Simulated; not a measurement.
Here is a calculation.

Contents of input:

```
crystal:
  lattice:
    - [1.61742925, -2.2736268592, 0.0]
    - [1.61742925, 2.2736268592, 0.0]
    - [0.0, 0.0, 4.5984946638]
  atoms:
    - { symbol: W, position: [0.5, 0.5, 0.5] }
    - { symbol: Nb, position: [0.0, 0.0, 0.0] }
hamiltonian:
  xc: pbe0
  pseudopotentials: { kind: paw }
kpoints:
  mp_grid: { grid: [5, 5, 3] }
scf:
  occupations: { method: fermi_dirac, width: 0.05 }
output:
  forces: true
  stress: true
  eigenvalues: true
```

(1) Predict the band gap on the k mesh.

(2) What does it give for the pressure?

## Answers

(1) none (metal or under the smearing width).

(2) -5.4 GPa.

Caveat: the k mesh is coarse (spacing up to 0.48 Å⁻¹), so the values aren't converged, least of all with exact exchange; the PAW data sets come from PBE, with cores solved anew for the run's functional, which leaves a small shift of forces and pressure; the thresholds are loose for stress.

The PBE0 single point behind this (2 atoms in its input) took 61 s of wall time on one NVIDIA H100 GPU, with 2 threads of AMD EPYC 7R13 (Zen 3). The host was shared, so the time is rough. The program was a development build.
